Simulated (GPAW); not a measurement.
# Fe3Ge (Fm-3m) in GPAW: a series of runs

One crystal, Fe3Ge, is run at these levels: PBEsol+U, PBEsol; tasks: band structure.

All numbers are computed with GPAW 26.7.0; they aren't measurements. Logs are shortened: lines on timing, memory, paths and dates and some standing lists are left out, and cuts for length are marked. The log counts tension as positive stress, the text compression.

## Step 1: The structure

Symmetry: Fm-3m, No. 225, cubic system. The conventional cell has a = 5.751 Å, b = 5.751 Å, c = 5.751 Å, α = 90.00°, β = 90.00°, γ = 90.00°. Ge (site symmetry m-3m) has 8 Fe at 2.49 Å as nearest neighbours. Fe (site symmetry -43m) is surrounded by 4 Ge at 2.49 Å and 4 Fe at 2.49 Å. Fe (site symmetry m-3m) is surrounded by 8 Fe at 2.49 Å.

The cell comes from a database or a generator and needn't be the stable form of this composition.

## Step 2: Band structure, PBEsol+U, collinear spin, ferromagnetic start

Contents of run.py:

```python
from ase import Atoms
from ase.dft.bandgap import bandgap
from ase.io import write
from ase.units import GPa
from gpaw import GPAW, PW, setup_paths

setup_paths.insert(0, '.')

atoms = Atoms(['Ge', 'Fe', 'Fe', 'Fe'],
              cell=[[0.0, 2.8755854299, 2.8755854299],
                    [2.8755854299, 0.0, 2.8755854299],
                    [2.8755854299, 2.8755854299, 0.0]],
              scaled_positions=[[0.0, 0.0, 0.0],
                                [0.75, 0.75, 0.75],
                                [0.25, 0.25, 0.25],
                                [0.5, 0.5, 0.5]],
              pbc=True)
atoms.set_initial_magnetic_moments([0.0, 3.0, 3.0, 3.0])

calc = GPAW(mode=PW(600),
            xc='PBEsol',
            kpts={'size': (8, 8, 8), 'gamma': True},
            occupations={'name': 'fermi-dirac', 'width': 0.05},
            setups={'Fe': ':d,6.0'},
            nbands=30,
            convergence={'density': 1e-05, 'energy': 1e-05},
            maxiter=150,
            txt='gpaw.txt')
atoms.calc = calc
energy = atoms.get_potential_energy()
forces = atoms.get_forces()
stress = atoms.get_stress()
calc.write('gs.gpw')
write('result.traj', atoms)
print(f'Energy: {energy:.6f} eV')
print('Forces (eV/A):')
print(forces.round(4))
print('Stress (GPa):', (stress / GPa).round(3))
print('Moments:', calc.get_magnetic_moments().round(3))
print('Fermi level:', round(calc.get_fermi_level(), 4), 'eV')
print(f'Gap: {bandgap(calc)[0]:.4f} eV, direct: {bandgap(calc, direct=True)[0]:.4f} eV')

path = atoms.cell.bandpath('GXWKGLUWLK,UX', npoints=80, eps=1e-4)
bs_calc = calc.fixed_density(kpts=path, symmetry='off', nbands=44,
                             convergence={'bands': 'CBM+6.0', 'eigenstates': 1e-6}, txt='bands.txt')
bs = bs_calc.band_structure()
bs.write('bs.json')
print(f'Gap on the path: {bandgap(bs_calc)[0]:.4f} eV')
```

Potentials or basis: PAW data sets generated in the run's folder for this functional, pw.

Run with:

```sh
$ gpaw-setup -f PBEsol Fe Ge
$ OMP_NUM_THREADS=1 python run.py
```

gpaw.txt:

```text
__  _  _
 | _ |_)|_||  |
 |__||  | ||/\| - 26.7.0

Input parameters:
  mode=PW(ecut=600.0),
  convergence={'density': 1e-05, 'energy': 1e-05},
  kpts=MonkhorstPack(size=(8, 8, 8), gamma=True),
  maxiter=150,
  nbands=30,
  occupations=Occupations(name='fermi-dirac', width=0.05),
  setups={'Fe': ':d,6.0'},
  xc=XC(name='PBEsol')

Diagonalizing LCAO Hamiltonian
Converting LCAO to pw mode

                    Fe

                Fe

           Fe

       Ge

Atoms  # Å, Bohr magnetons
|   | symbol |        x |        y |        z |    initial magnetic moments |
|---|--------|----------|----------|----------|-----------------------------|
| 0 |     Ge | 0.000000 | 0.000000 | 0.000000 | ( 0.0000,  0.0000,  0.0000) |
| 1 |     Fe | 4.313378 | 4.313378 | 4.313378 | ( 0.0000,  0.0000,  3.0000) |
| 2 |     Fe | 1.437793 | 1.437793 | 1.437793 | ( 0.0000,  0.0000,  3.0000) |
| 3 |     Fe | 2.875585 | 2.875585 | 2.875585 | ( 0.0000,  0.0000,  3.0000) |

Unit cell  # Å
| periodic |        x |        y |        z |  lengths |    angles |
|----------|----------|----------|----------|----------|-----------|
|      yes | 0.000000 | 2.875585 | 2.875585 | 4.066692 | 60.000000 |
|      yes | 2.875585 | 0.000000 | 2.875585 | 4.066692 | 60.000000 |
|      yes | 2.875585 | 2.875585 | 0.000000 | 4.066692 | 60.000000 |

Number of symmetries: 48
Symmetry operations  # r_c * U_cc + t_c -> r_c
|    | kind |            matrix            |
|----|------|------------------------------|
|  0 |  σ   |  1, 0, 0,  1, 0,-1,  1,-1, 0 |
|  1 |  C2  |  1, 0, 0,  1,-1, 0,  1, 0,-1 |
|  2 |  E   |  1, 0, 0,  0, 1, 0,  0, 0, 1 |
|  3 |  σ   |  1, 0, 0,  0, 0, 1,  0, 1, 0 |
|  4 |  C4  |  1, 0,-1,  1, 0, 0,  1,-1, 0 |
|  5 |  S6  |  1, 0,-1,  1,-1, 0,  1, 0, 0 |
|  6 |  σ   |  1, 0,-1,  0, 1,-1,  0, 0,-1 |
|  7 |  C3  |  1, 0,-1,  0, 0,-1,  0, 1,-1 |
|  8 |  S6  |  1,-1, 0,  1, 0, 0,  1, 0,-1 |
|  9 |  C4  |  1,-1, 0,  1, 0,-1,  1, 0, 0 |
| 10 |  C3  |  1,-1, 0,  0,-1, 1,  0,-1, 0 |
| 11 |  σ   |  1,-1, 0,  0,-1, 0,  0,-1, 1 |
| 12 |  σ   |  0, 1, 0,  1, 0, 0,  0, 0, 1 |
| 13 |  C4  |  0, 1, 0,  0, 1,-1, -1, 1, 0 |
| 14 |  C3  |  0, 1, 0,  0, 0, 1,  1, 0, 0 |
| 15 |  S6  |  0, 1, 0, -1, 1, 0,  0, 1,-1 |
| 16 |  C2  |  0, 1,-1,  1, 0,-1,  0, 0,-1 |
| 17 |  σ   |  0, 1,-1,  0, 1, 0, -1, 1, 0 |
| 18 |  S4  |  0, 1,-1,  0, 0,-1,  1, 0,-1 |
| 19 |  C4  |  0, 1,-1, -1, 1, 0,  0, 1, 0 |
| 20 |  C3  |  0, 0, 1,  1, 0, 0,  0, 1, 0 |
| 21 |  σ   |  0, 0, 1,  0, 1, 0,  1, 0, 0 |
| 22 |  S6  |  0, 0, 1,  0,-1, 1, -1, 0, 1 |
| 23 |  C4  |  0, 0, 1, -1, 0, 1,  0,-1, 1 |
| 24 |  S4  |  0, 0,-1,  1, 0,-1,  0, 1,-1 |
| 25 |  C3  |  0, 0,-1,  0, 1,-1,  1, 0,-1 |
| 26 |  C2  |  0, 0,-1,  0,-1, 0, -1, 0, 0 |
| 27 |  S6  |  0, 0,-1, -1, 0, 0,  0,-1, 0 |
| 28 |  S4  |  0,-1, 1,  1,-1, 0,  0,-1, 0 |
| 29 |  C4  |  0,-1, 1,  0, 0, 1, -1, 0, 1 |
| 30 |  C2  |  0,-1, 1,  0,-1, 0,  1,-1, 0 |
| 31 |  σ   |  0,-1, 1, -1, 0, 1,  0, 0, 1 |
| 32 |  C3  |  0,-1, 0,  1,-1, 0,  0,-1, 1 |
| 33 |  S6  |  0,-1, 0,  0, 0,-1, -1, 0, 0 |
| 34 |  S4  |  0,-1, 0,  0,-1, 1,  1,-1, 0 |
| 35 |  C2  |  0,-1, 0, -1, 0, 0,  0, 0,-1 |
| 36 |  C2  | -1, 1, 0,  0, 1, 0,  0, 1,-1 |
| 37 |  S6  | -1, 1, 0,  0, 1,-1,  0, 1, 0 |
| 38 |  S4  | -1, 1, 0, -1, 0, 1, -1, 0, 0 |
| 39 |  C3  | -1, 1, 0, -1, 0, 0, -1, 0, 1 |
| 40 |  S6  | -1, 0, 1,  0, 0, 1,  0,-1, 1 |
| 41 |  C2  | -1, 0, 1,  0,-1, 1,  0, 0, 1 |
| 42 |  C3  | -1, 0, 1, -1, 1, 0, -1, 0, 0 |
| 43 |  S4  | -1, 0, 1, -1, 0, 0, -1, 1, 0 |
| 44 |  C2  | -1, 0, 0,  0, 0,-1,  0,-1, 0 |
| 45 |  i   | -1, 0, 0,  0,-1, 0,  0, 0,-1 |
| 46 |  σ   | -1, 0, 0, -1, 1, 0, -1, 0, 1 |
| 47 |  C2  | -1, 0, 0, -1, 0, 1, -1, 1, 0 |

BZ-sampling:
  Number of BZ points: 512
  Number of IBZ points: 29

  Monkhorst-Pack size: [8, 8, 8]
  Monkhorst-Pack shift: [0.0625, 0.0625, 0.0625]

K-points  # in reciprocal-cell coordinates
|     |                                coordinates |     weight |
|-----|--------------------------------------------|------------|
|   0 | (  0.00000000,   0.00000000,   0.00000000) | 0.00195312 |
|   1 | (  0.12500000,   0.12500000,   0.00000000) | 0.01171875 |
|   2 | (  0.12500000,   0.12500000,   0.12500000) | 0.01562500 |
|   3 | (  0.25000000,   0.12500000,   0.12500000) | 0.02343750 |
|   4 | (  0.25000000,   0.25000000,   0.00000000) | 0.01171875 |
|   5 | (  0.25000000,   0.25000000,   0.12500000) | 0.04687500 |
|   6 | (  0.25000000,   0.25000000,   0.25000000) | 0.01562500 |
|   7 | (  0.37500000,   0.25000000,  -0.37500000) | 0.04687500 |
|   8 | (  0.37500000,   0.25000000,   0.12500000) | 0.04687500 |
|   9 | (  0.37500000,   0.25000000,   0.25000000) | 0.04687500 |
| ... |                                            |            |
|  28 | (  0.50000000,   0.50000000,   0.50000000) | 0.00781250 |

Plane wave coefficients: 1604
Cutoff: 600.0 eV

Spin-components: 2 (collinear spins)
Bands:           30
Projectors:      23
Spin-degeneracy: 1
Datatype:        complex128

Parallelization:
  kpt:    1
  domain: 1
  band:   1

Density:
  Valence electrons: 28.0
  Components: 2
  Grid points: [24 24 24]
  Charge: 0.0  # |e|

Potential:
  Grid points: [24 24 24]

species:
  Ge:
    name:    Germanium
    Z:       32.0
    valence: 4
    core:    28
    charge:  0.0  # [|e|]
    compensation charges:
      type: gauss
      rc: 0.32  # [Å]
      lmax: 2
    cutoffs:
      filter: 1.77  # [Å]
      core: 3.42  # [Å]
    projectors
    | kind |    occ | energy [eV] | rcut [Å] |
    |------|--------|-------------|----------|
    |   4s |  2.000 |     -11.738 |    1.005 |
    |   4p |  2.000 |      -3.898 |    1.005 |
    |    s |        |      15.473 |    1.005 |
    |    p |        |      23.314 |    1.005 |
    |    d |        |       0.000 |    1.005 |

    Using partial waves for Ge as LCAO basis

  Fe:
    name:    Iron
    Z:       26.0
    valence: 8
    core:    18
    charge:  0.0  # [|e|]
    Hubbard: {U: 6.0,  # eV
              l: 2,
              scale: True}
    compensation charges:
      type: gauss
      rc: 0.33  # [Å]
      lmax: 2
    cutoffs:
      filter: 2.06  # [Å]
      core: 2.67  # [Å]
    projectors
    | kind |    occ | energy [eV] | rcut [Å] |
    |------|--------|-------------|----------|
    |   4s |  2.000 |      -5.310 |    1.164 |
    |   4p |  0.000 |      -1.300 |    1.058 |
    |   3d |  6.000 |      -7.529 |    1.058 |
    |    s |        |      21.902 |    1.164 |
    |    p |        |      25.911 |    1.058 |
    |    d |        |      19.682 |    1.058 |

    Using partial waves for Fe as LCAO basis

Reference energy: -160817.208739  # eV

eigensolver:
  PPCG
  Converge bands: occupied
  niter=2

density mixing:
  MSR1-Mixer
  Pratt-step length: 0.05
  Maximum mixing coefficient: 0.75
  Old densities: 10
  SVD Regularization: 0.005
  Good broyden scale: 1.0
  Trust region scale: 1.0
  Backstep threshold: 4.0
  History deletion threshold: 6.0
  Fourier metric: weight=20.0, sigma=0.015

occupation numbers:
  Fermi-Dirac:
    width: 0.0500  # eV

poisson solver:
  ecut: 4800.0  # eV

xc functional:
  name: PBEsol with 2 nearest neighbor stencil

convergence criteria:
- Maximum integral of absolute [dens]ity change: 1e-05 electrons / valence electron
- Maximum [total energy] change in last 3 cyles: 1e-05 eV / valence electron
- Maximum integral of absolute [eigenst]ate change: 4e-08 eV^2 / valence electron
maximum number of iterations: 150

SCF iterations
|iter     | |      energy | eigst |  dens |  magmom |
|---------|-|-------------|-------|-------|---------|
|iter:   1| |  -21.588230 | +0.37 |       |  +9.0160|
|iter:   2| |  -21.674674 | -1.61 | -0.89 |  +9.0080|
|iter:   3| |  -23.369738 | -1.62 | -0.92 |  +8.9745|
|iter:   4| |  -23.113485 | -1.48 | -0.90 |  +9.0434|
|iter:   5| |  -23.018255 | -2.03 | -1.08 |  +9.0892|
|iter:   6| |  -23.033873 | -3.16 | -1.58 |  +9.1729|
|iter:   7| |  -23.041430 | -3.30 | -1.87 |  +9.2479|
|iter:   8| |  -23.042400 | -4.11 | -2.12 |  +9.2788|
|iter:   9| |  -23.042839 | -4.90 | -2.90 |  +9.2950|
|iter:  10| |  -23.043051 | -5.82 | -3.17 |  +9.2959|
|iter:  11| |  -23.043223 | -6.22 | -3.55 |  +9.2979|
|iter:  12| |  -23.043398 | -5.99 | -3.77 |  +9.3001|
|iter:  13| |  -23.043399c| -7.50c| -4.67 |  +9.3000|
|iter:  14| |  -23.043399c| -7.71c| -4.87 |  +9.3000|
|iter:  15| |  -23.043400c| -8.44c| -5.45c|  +9.3000|

Converged in 15 steps
Energy contributions relative to reference atoms: (reference = -160817.208739)

Energy contributions:
  Kinetic:         110.070012
  Coulomb:         -89.533191
  Zero:             -0.068445
  External:          0.000000
  Xc:              -43.499975
  Entropy:          -0.023602
  Spinorbit:         0.000000
  ----------------------------
  Free energy:     -23.055200
  Extrapolated:    -23.043400

dipole moment: (-18.713853, -18.713853, -18.713853)  # |e|*Ang

Total magnetic moment: (0.000000, 0.000000, 9.299997)

Local magnetic moments
|        x |        y |         z |
|----------|----------|-----------|
| 0.000000 | 0.000000 | -0.012879 |  # Ge   0
| 0.000000 | 0.000000 |  3.335030 |  # Fe   1
| 0.000000 | 0.000000 |  3.335030 |  # Fe   2
| 0.000000 | 0.000000 |  3.030454 |  # Fe   3

Fermi level: 11.820
Eigenvalues  # (at kpt = [0.000, 0.000, 0.000])
| band index |      eig [eV] | occ [0-1] |      eig [eV] | occ [0-1] |
|------------|---------------|-----------|---------------|-----------|
|          0 |        -1.033 |     1.000 |        -0.997 |     1.000 |
|        ... |               |           |               |           |
|          5 |         3.679 |     1.000 |         9.734 |     1.000 |
|          6 |         5.088 |     1.000 |        10.416 |     1.000 |
|          7 |         5.088 |     1.000 |        10.416 |     1.000 |
|          8 |         5.088 |     1.000 |        10.416 |     1.000 |
|          9 |         5.855 |     1.000 |        13.375 |     0.000 |
|         10 |         5.855 |     1.000 |        13.497 |     0.000 |
|         11 |         6.599 |     1.000 |        13.497 |     0.000 |
|         12 |         6.599 |     1.000 |        13.497 |     0.000 |
|         13 |         6.599 |     1.000 |        14.250 |     0.000 |
|         14 |         6.627 |     1.000 |        14.250 |     0.000 |
|         15 |         6.627 |     1.000 |        15.818 |     0.000 |
|         16 |        13.144 |     0.000 |        15.818 |     0.000 |
|         17 |        13.466 |     0.000 |        16.242 |     0.000 |
|         18 |        13.466 |     0.000 |        16.242 |     0.000 |
|         19 |        13.466 |     0.000 |        16.242 |     0.000 |
|        ... |               |           |               |           |
|         29 |        27.280 |     0.000 |        28.513 |     0.000 |

No gap
No difference between direct/indirect transitions

Forces  # eV/Ang
|        x |        y |        z |
|----------|----------|----------|
| -0.00000 | -0.00000 | -0.00000 |  # Ge   0
|  0.00000 |  0.00000 | -0.00000 |  # Fe   1
| -0.00000 | -0.00000 | -0.00000 |  # Fe   2
|  0.00000 | -0.00000 |  0.00000 |  # Fe   3

Stress tensor  # eV/Ang^3
|         x |         y |         z |
|-----------|-----------|-----------|
| -0.151752 |  0.000000 | -0.000000 |
|  0.000000 | -0.151752 | -0.000000 |
| -0.000000 | -0.000000 | -0.151752 |

# Writing to gs.gpw (mode='')
```

Run time: 4.5 min. Hardware: 1 thread of Arm Neoverse V1, shared host; peak memory 0.46 GiB.

What came out:

```yaml
Free_energy: -23.0552 eV
Pressure: 24.3 GPa
Band_gap_along_the_path: none (metal or under the smearing width)
Net_moment: 9.30 μB per cell
Site_moments: Ge -0.01; Fe +3.33, +3.03 μB
```

Levels at the corners of the path, in eV from the Fermi level:
Spin up:
| point | band 16 | band 17 | band 18 | band 19 | band 20 | band 21 | band 22 | band 23 |
| --- | --- | --- | --- | --- | --- | --- | --- | --- |
| Γ | -5.19 | 1.32 | 1.65 | 1.65 | 1.65 | 4.12 | 4.12 | 4.12 |
| X | -4.52 | -4.52 | -3.53 | -3.53 | 0.53 | 2.60 | 10.18 | 10.18 |
| W | -4.44 | -4.27 | -4.04 | -4.04 | 4.13 | 4.57 | 5.87 | 5.87 |
| K | -4.55 | -4.49 | -4.02 | -2.28 | 1.43 | 5.01 | 7.56 | 8.06 |
| Γ | -5.19 | 1.32 | 1.65 | 1.65 | 1.65 | 4.12 | 4.12 | 4.12 |
| L | -4.77 | -4.22 | 0.95 | 0.95 | 1.55 | 2.81 | 2.81 | 6.08 |
| U | -4.55 | -4.49 | -4.02 | -2.28 | 1.43 | 5.01 | 7.56 | 8.06 |
| W | -4.44 | -4.27 | -4.04 | -4.04 | 4.13 | 4.57 | 5.87 | 5.87 |
| L | -4.77 | -4.22 | 0.95 | 0.95 | 1.55 | 2.81 | 2.81 | 6.08 |
| K | -4.55 | -4.49 | -4.02 | -2.28 | 1.43 | 5.01 | 7.56 | 8.06 |
| U | -4.55 | -4.49 | -4.02 | -2.28 | 1.43 | 5.01 | 7.56 | 8.06 |
| X | -4.52 | -4.52 | -3.53 | -3.53 | 0.53 | 2.60 | 10.18 | 10.18 |
Spin down:
```tsv
point	band 5	band 6	band 7	band 8	band 9	band 10	band 11	band 12	band 13	band 14
Γ	-2.09	-2.09	-1.40	-1.40	-1.40	1.55	1.68	1.68	1.68	2.43
X	-3.77	-3.48	-0.94	-0.94	-0.82	0.35	0.35	1.72	1.76	2.25
W	-2.17	-1.50	-1.50	-0.82	-0.27	-0.04	-0.04	1.15	1.66	1.66
K	-3.27	-1.54	-1.33	-0.76	-0.26	-0.22	0.10	0.97	1.70	2.32
Γ	-2.09	-2.09	-1.40	-1.40	-1.40	1.55	1.68	1.68	1.68	2.43
L	-1.46	-1.30	-1.30	-1.24	-1.24	-0.48	0.44	0.44	1.85	1.85
U	-3.27	-1.54	-1.33	-0.76	-0.26	-0.22	0.10	0.97	1.70	2.32
W	-2.17	-1.50	-1.50	-0.82	-0.27	-0.04	-0.04	1.15	1.66	1.66
L	-1.46	-1.30	-1.30	-1.24	-1.24	-0.48	0.44	0.44	1.85	1.85
K	-3.27	-1.54	-1.33	-0.76	-0.26	-0.22	0.10	0.97	1.70	2.32
U	-3.27	-1.54	-1.33	-0.76	-0.26	-0.22	0.10	0.97	1.70	2.32
X	-3.77	-3.48	-0.94	-0.94	-0.82	0.35	0.35	1.72	1.76	2.25
```

Caveat: the U is typed as a test and isn't derived for this compound.

## Step 3: Band structure, PBEsol+U, collinear spin, ferromagnetic start

run.py: that of step 2 with these lines changed.

```diff
@@ -23,3 +23,3 @@
             occupations={'name': 'fermi-dirac', 'width': 0.05},
-            setups={'Fe': ':d,6.0'},
+            setups={'Fe': ':d,8.0'},
             nbands=30,
```

Potentials or basis: PAW data sets generated in the run's folder for this functional, pw.

Run with:

```sh
$ gpaw-setup -f PBEsol Fe Ge
$ OMP_NUM_THREADS=1 python run.py
```

Run time: 4.6 min. Hardware: 1 thread of Arm Neoverse V1, shared host; peak memory 0.46 GiB.

Results (log left out):

- Free energy: -20.4611 eV
- Pressure: 31.3 GPa
- Band gap along the path: none (metal or under the smearing width)
- Net moment: 9.62 μB per cell
- Site moments: Ge -0.01; Fe +3.54, +3.09 μB

Levels at the corners of the path, in eV from the Fermi level:
Spin up:
```tsv
point	band 16	band 17	band 18	band 19	band 20	band 21	band 22	band 23
Γ	-6.48	0.99	0.99	0.99	1.05	3.60	3.60	3.60
X	-5.85	-5.66	-3.90	-3.90	-0.20	1.92	9.71	9.71
W	-5.80	-4.92	-4.89	-4.89	3.66	3.96	5.31	5.31
K	-5.88	-5.37	-5.06	-2.80	0.78	4.43	7.05	7.60
Γ	-6.48	0.99	0.99	0.99	1.05	3.60	3.60	3.60
L	-6.06	-5.39	0.27	0.27	1.09	2.29	2.29	5.61
U	-5.88	-5.37	-5.06	-2.80	0.78	4.43	7.05	7.60
W	-5.80	-4.92	-4.89	-4.89	3.66	3.96	5.31	5.31
L	-6.06	-5.39	0.27	0.27	1.09	2.29	2.29	5.61
K	-5.88	-5.37	-5.06	-2.80	0.78	4.43	7.05	7.60
U	-5.88	-5.37	-5.06	-2.80	0.78	4.43	7.05	7.60
X	-5.85	-5.66	-3.90	-3.90	-0.20	1.92	9.71	9.71
```
Spin down:
```tsv
point	band 5	band 6	band 7	band 8	band 9	band 10	band 11	band 12	band 13	band 14
Γ	-2.06	-2.06	-1.57	-1.57	-1.57	1.24	1.91	1.91	1.91	2.62
X	-4.11	-3.71	-0.88	-0.88	-0.79	0.50	0.50	1.88	2.02	2.43
W	-2.18	-1.60	-1.60	-0.78	-0.32	0.09	0.09	1.41	1.77	1.77
K	-3.46	-1.64	-1.35	-0.72	-0.20	-0.13	0.19	1.17	1.81	2.50
Γ	-2.06	-2.06	-1.57	-1.57	-1.57	1.24	1.91	1.91	1.91	2.62
L	-1.48	-1.37	-1.37	-1.28	-1.28	-0.63	0.60	0.60	1.97	1.97
U	-3.46	-1.64	-1.35	-0.72	-0.20	-0.13	0.19	1.17	1.81	2.50
W	-2.18	-1.60	-1.60	-0.78	-0.32	0.09	0.09	1.41	1.77	1.77
L	-1.48	-1.37	-1.37	-1.28	-1.28	-0.63	0.60	0.60	1.97	1.97
K	-3.46	-1.64	-1.35	-0.72	-0.20	-0.13	0.19	1.17	1.81	2.50
U	-3.46	-1.64	-1.35	-0.72	-0.20	-0.13	0.19	1.17	1.81	2.50
X	-4.11	-3.71	-0.88	-0.88	-0.79	0.50	0.50	1.88	2.02	2.43
```

Caveat: the pressure on the cell as given is tens of GPa; the U is typed as a test and isn't derived for this compound. The state reached can hang on the start; a lower one may exist.

## Step 4: Band structure, PBEsol, collinear spin, ferromagnetic start

run.py: that of step 3 with these lines changed.

```diff
@@ -23,3 +23,2 @@
             occupations={'name': 'fermi-dirac', 'width': 0.05},
-            setups={'Fe': ':d,8.0'},
             nbands=30,
@@ -42,3 +41,3 @@
 
-path = atoms.cell.bandpath('GXWKGLUWLK,UX', npoints=80, eps=1e-4)
+path = atoms.cell.bandpath('GXWKGLUWLK,UX', npoints=100, eps=1e-4)
 bs_calc = calc.fixed_density(kpts=path, symmetry='off', nbands=44,
```

Run with:

```sh
$ gpaw-setup -f PBEsol Fe Ge
$ OMP_NUM_THREADS=1 python run.py
```

Run time: 4.4 min. Hardware: 1 thread of Arm Neoverse V2, shared host; peak memory 0.52 GiB.

The run converged. Its results:

- Free energy: -34.5409 eV
- Pressure: -9.0 GPa
- Band gap along the path: none (metal or under the smearing width)
- Net moment: 5.66 μB per cell
- Site moments: Ge -0.04; Fe +1.60, +2.54 μB

Levels at the corners of the path, in eV from the Fermi level:
Spin up:
```
point  band 14  band 15  band 16  band 17  band 18  band 19  band 20  band 21
    Γ    -0.80    -0.55    -0.55     2.03     3.82     3.82     3.82     5.59
    X    -1.14    -0.95    -0.59    -0.55    -0.55    -0.11     3.20     4.66
    W    -1.32    -0.98    -0.98    -0.26    -0.16    -0.16     5.61     6.50
    K    -1.41    -0.90    -0.53    -0.46    -0.06     0.15     3.65     6.77
    Γ    -0.80    -0.55    -0.55     2.03     3.82     3.82     3.82     5.59
    L    -1.40    -0.91    -0.91    -0.58     3.10     3.23     3.23     4.53
    U    -1.41    -0.90    -0.53    -0.46    -0.06     0.15     3.65     6.77
    W    -1.32    -0.98    -0.98    -0.26    -0.16    -0.16     5.61     6.50
    L    -1.40    -0.91    -0.91    -0.58     3.10     3.23     3.23     4.53
    K    -1.41    -0.90    -0.53    -0.46    -0.06     0.15     3.65     6.77
    U    -1.41    -0.90    -0.53    -0.46    -0.06     0.15     3.65     6.77
    X    -1.14    -0.95    -0.59    -0.55    -0.55    -0.11     3.20     4.66
```
Spin down:
```csv
point,band 9,band 10,band 11,band 12,band 13,band 14
Γ,-1.50,0.68,0.68,0.68,1.36,1.36
X,-1.32,-0.39,-0.39,0.06,0.54,0.89
W,-0.78,-0.78,-0.62,0.10,0.84,0.86
K,-0.89,-0.78,-0.55,0.01,0.71,0.75
Γ,-1.50,0.68,0.68,0.68,1.36,1.36
L,-1.36,-0.60,-0.36,-0.36,0.99,0.99
U,-0.89,-0.78,-0.55,0.01,0.71,0.75
W,-0.78,-0.78,-0.62,0.10,0.84,0.86
L,-1.36,-0.60,-0.36,-0.36,0.99,0.99
K,-0.89,-0.78,-0.55,0.01,0.71,0.75
U,-0.89,-0.78,-0.55,0.01,0.71,0.75
X,-1.32,-0.39,-0.39,0.06,0.54,0.89
```

[end of part 1 of 2]
